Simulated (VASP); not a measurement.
Write the native input for VASP 6.6.1 that does the following.

| Item | Value |
| --- | --- |
| Task | electric field gradients |
| Functional | PBE |
| Potentials or basis | VASP PAW PBE potentials, release 64 (H, Cl) |
| Cutoff | 520 eV |
| k mesh | 8 × 8 × 8 |
| Occupations | fermi-dirac, width 0.03 eV |
| Spin | no spin polarisation |
| Dipole correction | no |
| Further INCAR settings | ALGO = Normal; EDIFF = 1e-08; NBANDS = 11 |

The structure of HCl lies in POSCAR:

```
HCl
1.0
    0.0000000000      2.6820923523      2.6820923523
    2.6820923523      0.0000000000      2.6820923523
    2.6820923523      2.6820923523      0.0000000000
H Cl
1 1
Direct
    0.0000000000      0.0000000000      0.0000000000
    0.5000000000      0.5000000000      0.5000000000
```

The real solid is made of molecules; this cell is a model form.

The cell isn't the ideal one: volume scaled by 0.9405, PAW files.

The input as run:

INCAR

```
  ALGO = Normal
  EDIFF = 1E-8
  ENCUT = 520
  GGA = PE
  ISIF = 2
  ISMEAR = -1
  LASPH = True
  LCHARG = False
  LEFG = True
  LREAL = False
  LWAVE = False
  NBANDS = 11
  NELM = 60
  PREC = Accurate
  SIGMA = 0.03
```

KPOINTS

```
k-points
0
Gamma
  8 8 8
```

Potentials or basis: VASP PAW PBE potentials, release 64 (H, Cl).

The run is started by

```bash
$ cat potpaw_PBE.64/H/POTCAR potpaw_PBE.64/Cl/POTCAR > POTCAR
$ mpirun -np 1 vasp_std > vasp.out
```

It gave:

| Quantity | Value |
| --- | --- |
| Pressure | -9.2 GPa |
| Band gap on the k mesh | none (metal or under the smearing width) |

It took 8.4 s on 1 thread of Intel(R) Xeon(R) Platinum 8488C (Sapphire Rapids), on a shared host, peak memory 0.15 GiB.
